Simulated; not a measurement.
# LuBO3: reading a single point

```xyz
10
Lattice="2.4442 4.2336 0.0000 -2.4442 4.2336 0.0000 -2.4442 1.4112 5.3745" Properties=species:S:1:pos:R:3 pbc="T T T"
Lu    0.0000    0.0000    0.0000
Lu    0.0000    2.8224    2.6873
O    -1.3624    8.4671    4.0309
O    -1.7630    3.0537    4.0309
O    -1.7630    5.4134    4.0309
O    -1.0818    1.4112    1.3436
O    -0.6812    6.8246    1.3436
O    -0.6812    4.4649    1.3436
B    -2.4442    4.2336    4.0309
B     0.0000    5.6447    1.3436
```

Single point with PBE, no spin polarisation. Cutoff 420 eV, PAW datasets, 7×7×7 Γ-centred k mesh, fermi-dirac filling (width 0.0108 eV).

**Question.** Is it stable against the elements?

**Answer.** -3.04 eV an atom against the elements' usual phases (free molecules for gases, crystals otherwise, with no correction for O₂ or N₂), so it is bound against them; other compounds may still compete. Relaxing would lower it.

**Question.** What does the stress say?

**Answer.** The pressure is 8.5 GPa (compression positive), so with the atoms held at these fractions the cell would first expand; the forces are large, so a full relaxation may end otherwise. The principal stresses 4.5, 10.5, 10.5 GPa differ, so its shape would change too.

**Question.** Which atom feels the largest force, and which way?

**Answer.** The largest is on O3 (and as large on other atoms): 0.89 eV/Å, components (-0.89, 0.00, 0.00). It makes 180° with the line to a nearest neighbour, B9 at 1.36 Å, pointing away from it.

**Question.** What is the band gap?

**Answer.** The gap on the k mesh is 5.23 eV; the mesh may miss the band edges, so the true gap of this level can be smaller.

Origin: a database entry at a rescaled volume. Caveats: an odd or shifted mesh can miss the band edges, so this level's true gap may be smaller.

Time and hardware: the run behind this (10 atoms in its input) needed 1.7 min of wall time on one thread (processor not recorded). The program was a development build.
